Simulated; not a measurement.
A plane-wave DFT run (scalar-relativistic PAW potentials unless the input names others): input and command.

```yaml
crystal:
  lattice:
    - [-8.2051404881, 2.7350468294, -5.4700936587]
    - [8.2051404881, -2.7350468294, -5.4700936587]
    - [-2.7350468294, -8.2051404881, 5.4700936587]
  atoms:
    - { symbol: Si, position: [0.575, 0.775, 0.1] }
    - { symbol: Si, position: [0.425, 0.725, 0.4] }
    - { symbol: Si, position: [0.125, 0.625, 1.0] }
    - { symbol: Si, position: [0.275, 0.675, 0.7] }
    - { symbol: Si, position: [0.975, 0.575, 0.3] }
    - { symbol: Si, position: [0.825, 0.525, 0.6] }
    - { symbol: Si, position: [0.675, 0.475, 0.9] }
    - { symbol: Si, position: [0.525, 0.425, 0.2] }
    - { symbol: Si, position: [0.225, 0.325, 0.8] }
    - { symbol: Si, position: [0.375, 0.375, 0.5] }
    - { symbol: Si, position: [0.075, 0.275, 0.1] }
    - { symbol: Si, position: [0.925, 0.225, 0.4] }
    - { symbol: Si, position: [0.775, 0.175, 0.7] }
    - { symbol: Si, position: [0.625, 0.125, 0.0] }
    - { symbol: Si, position: [0.475, 0.075, 0.3] }
    - { symbol: Si, position: [0.175, 0.975, 0.9] }
    - { symbol: Si, position: [0.325, 0.025, 0.6] }
    - { symbol: Si, position: [0.025, 0.925, 0.2] }
    - { symbol: Si, position: [0.725, 0.825, 0.8] }
    - { symbol: Si, position: [0.875, 0.875, 0.5] }
    - { symbol: Si, position: [0.5, 0.5, 0.0] }
    - { symbol: Si, position: [0.35, 0.45, 0.3] }
    - { symbol: Si, position: [0.05, 0.35, 0.9] }
    - { symbol: Si, position: [0.2, 0.4, 0.6] }
    - { symbol: Si, position: [0.9, 0.3, 0.2] }
    - { symbol: Si, position: [0.75, 0.25, 0.5] }
    - { symbol: Si, position: [0.6, 0.2, 0.8] }
    - { symbol: Si, position: [0.45, 0.15, 0.1] }
    - { symbol: Si, position: [0.15, 0.05, 0.7] }
    - { symbol: Si, position: [0.3, 0.1, 0.4] }
    - { symbol: Si, position: [1.0, 1.0, 1.0] }
    - { symbol: Si, position: [0.85, 0.95, 0.3] }
    - { symbol: Si, position: [0.7, 0.9, 0.6] }
    - { symbol: Si, position: [0.55, 0.85, 0.9] }
    - { symbol: Si, position: [0.4, 0.8, 0.2] }
    - { symbol: Si, position: [0.1, 0.7, 0.8] }
    - { symbol: Si, position: [0.25, 0.75, 0.5] }
    - { symbol: Si, position: [0.95, 0.65, 0.1] }
    - { symbol: Si, position: [0.65, 0.55, 0.7] }
    - { symbol: Si, position: [0.8, 0.6, 0.4] }
basis:
  ecutwfc: "40 Ry/bohr"
  xc_grid: 2
kpoints:
  mp_grid: { grid: [3, 3, 3], shift: [0.0, 0.0, 0.0] }
hamiltonian:
  xc: pbe
scf:
  occupations: { method: gaussian, width: 0.01 }
  max_iter: 60
output:
  forces: true
  eigenvalues: true
  stress: true
```

```bash
dft run input.yaml --threads 4 --pin off --max-ram 8192MiB --backend cpu --events-out ev --progress --plain --runs-dir out
```

Task: What will the program do with this input?

Result: The program refuses it, because of a cutoff in the wrong unit (basis.ecutwfc: 420 → "40 Ry/bohr"). With the sound run's settings it is accepted.

Abridged log:
```
Error: YAML parse error: error: line 48 column 12: unknown unit factor `Ry/bohr`
  --> <input>:48:12
   |
46 |     - { symbol: Si, position: [0.8, 0.6, 0.4] }
47 | basis:
48 |   ecutwfc: "40 Ry/bohr"
   |            ^ unknown unit factor `Ry/bohr`
49 |   xc_grid: 2
50 | kpoints:
   |
```